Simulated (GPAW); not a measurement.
Zr2AlSi: relaxation of cell and atoms with PBEsol

Crystal: Zr2AlSi.

```xyz
4
Lattice="3.8495 0.0000 0.0000 0.0000 1.9272 5.0905 0.0000 -1.9272 5.0905" Properties=species:S:1:pos:R:3 pbc="T T T"
Zr    1.9247    0.0000    8.7179
Zr    0.0000    0.0000    1.4602
Si    1.9247    0.0000    5.9023
Al    0.0000    0.0000    4.2817
```

The cell comes from a database or a generator and needn't be the stable form of this composition.

* Program: GPAW 26.7.0
* Task: relaxation of cell and atoms
* Functional: PBEsol
* Potentials or basis: PAW data sets generated in the run's folder for this functional
* Cutoff: 600 eV
* Basis: pw
* k mesh: 5 × 5 × 5
* Occupations: fermi-dirac, width 0.05 eV
* Spin: no spin polarisation
* Target pressure: 20 GPa
* Maxiter: 150
* Optimizer: BFGS
* Fmax: 0.02 eV/Å
* Max steps: 60
* Target pressure: 20 GPa
* Convergence: density=1e-05 forces=0.0001

The relaxed volume is 16.23 Å³/atom. The relaxed cell is a = 3.731 Å, b = 5.218 Å, c = 5.218 Å, α = 39.73°, β = 90.00°, γ = 90.00°. The space group after relaxing (to 0.05 Å) is Amm2 (No. 38) and the energy change on relaxing (the enthalpy is what falls) is +110.1 meV/atom. The ionic steps are 13 and the pressure after relaxing is 20.0 GPa. The largest force after relaxing is 0.016 eV/Å. The band gap on the k mesh is none (metal or under the smearing width).

Forces on the atoms (eV/Å):
```
Zr   0.000  0.000  0.016
Zr   0.000  0.000 -0.001
Si   0.000  0.000 -0.006
Al   0.000  0.000 -0.009
```

Stress tensor (GPa, compression positive):
```
19.98  0.00  0.00
 0.00 19.94  0.00
 0.00  0.00 20.08
```

The path:
| step | energy change (eV) | largest force (eV/Å) | pressure (GPa) | volume (Å³) |
| --- | --- | --- | --- | --- |
| 1 | 0.0000 | 0.0958 | -3.45 | 75.53 |
| 2 | -0.0224 | 0.1342 | 0.26 | 73.33 |
| 3 | 0.5790 | 0.2587 | 23.35 | 64.18 |
| 4 | 0.4353 | 0.1960 | 19.86 | 65.23 |
| 5 | 0.4297 | 0.1546 | 19.75 | 65.25 |
| 6 | 0.4308 | 0.3088 | 19.78 | 65.10 |
| 7 | 0.4339 | 0.2603 | 19.86 | 65.05 |
| 8 | 0.4424 | 0.0366 | 20.05 | 64.93 |
| 9 | 0.4411 | 0.0272 | 20.03 | 64.94 |
| 10 | 0.4380 | 0.0707 | 19.95 | 64.96 |
| 11 | 0.4381 | 0.0587 | 19.95 | 64.96 |
| 12 | 0.4397 | 0.0249 | 19.98 | 64.94 |
| 13 | 0.4405 | 0.0164 | 20.00 | 64.94 |

Final structure:
```
Zr Si Al
1.0
     3.73146    0.00000    0.00000
     0.00000    1.77306    4.90747
     0.00000   -1.77306    4.90747
Zr Si Al
2 1 1
Cartesian
  1.8657 0.0000 8.3516
  0.0000 0.0000 1.4583
  1.8657 0.0000 5.6658
  0.0000 0.0000 4.1541
```

Levels at points of the mesh, in eV from the Fermi level:
```csv
k point,band 12,band 13,band 14,band 15,band 16,band 17,band 18,band 19
"(0.00, 0.00, 0.00)",-1.99,-1.48,-0.85,-0.25,1.33,1.64,1.84,2.52
```

It took 9.6 min on 1 thread of Arm Neoverse V1, on a shared host, peak memory 0.45 GiB.

Caveat: the real-space grid changes only in steps as the cell moves; the program warned that so skewed a cell can give wrong results.
